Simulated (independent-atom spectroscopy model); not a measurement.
Calculated for a thin film: kinematic factor at the mean atomic weight, Rutherford cross section in the laboratory frame with L'Ecuyer screening, area = atoms × cross section. Energy loss, isotope splitting and nuclear resonances are left out, resolution is ideal, and atoms about as light as the ion give no peak. Conditions: 2 MeV ⁴He ions, scattering angle 165°.

Q: Which composition gives this spectrum?

| energy (keV) | relative intensity |
| --- | --- |
| 150 | 0.30 |
| 1221 | 18.3 |
| 1663 | 100.0 |

In this model the signal per atom, relative to the largest, is 0.00303 for the peak at 150, 0.183 for the peak at 1221, 1.00 for the peak at 1663.

A. Rb₂LiS
B. RbLiS
C. Rb₂Li₃S
D. Rb₂Li₂S₃

A: B. Assignments: 150 Li, 1221 S, 1663 Rb. Intensity over signal per atom gives Li 0.30/0.00303 ≈ 100, S 18.3/0.183 ≈ 100, Rb 100.0/1.00 ≈ 100, in the ratio 1 : 1 : 1.
